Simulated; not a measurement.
**Magnetic orders of YCoC**

Theory: DFT PBE, scalar-relativistic, plane waves, PAW.

```xyz
6
Lattice="3.6271 0.0000 0.0000 0.0000 3.6271 0.0000 0.0000 0.0000 6.9147" Properties=species:S:1:pos:R:3 pbc="T T T"
Y     0.0000    0.0000    5.1860
Y     0.0000    0.0000    1.7287
Co    1.8136    1.8136    0.0000
Co    1.8136    1.8136    3.4573
C     1.8136    0.0000    3.4573
C     0.0000    1.8136    0.0000
```

* plane-wave cutoff: 420 eV
* Γ-centred k-mesh: 10×10×6
* occupation rule: Gaussian smearing, 0.1 eV
* list of starting moments (μB, in atom order): 0 0 3 3 0 0
* check for lower electronic states after the SCF: off

Each order was relaxed in cell and atoms. Site moments are spin moments in atom-centred spheres that scale with the neighbour distance. The states are those that the runs reached from these starts; a lower one can exist. No antiferromagnetic start is among these.

Starts tried: no spin; ferromagnetic. Which state comes out lowest, and what are the moments?

The lowest state is ferromagnetic, reached from the start “ferromagnetic”, with site moments (μB) Co +0.45 (×2). The next state lies only 1.85 meV/atom higher, which mesh, smearing and relaxation can turn, so the order isn't settled.

```json
{"start": "no spin", "ends": "non-magnetic", "energy above lowest (meV/atom)": "1.85", "site moments (μB)": "none over 0.05", "gap on mesh (eV)": "metal", "volume (Å³/atom)": "15.12"}
{"start": "ferromagnetic", "ends": "ferromagnetic", "energy above lowest (meV/atom)": "0.00", "site moments (μB)": "Co +0.45 (×2)", "gap on mesh (eV)": "metal", "volume (Å³/atom)": "15.13"}
```

Cost: 2 runs of about 4.3 core-minutes in all, on Arm Neoverse V2 (shared hosts).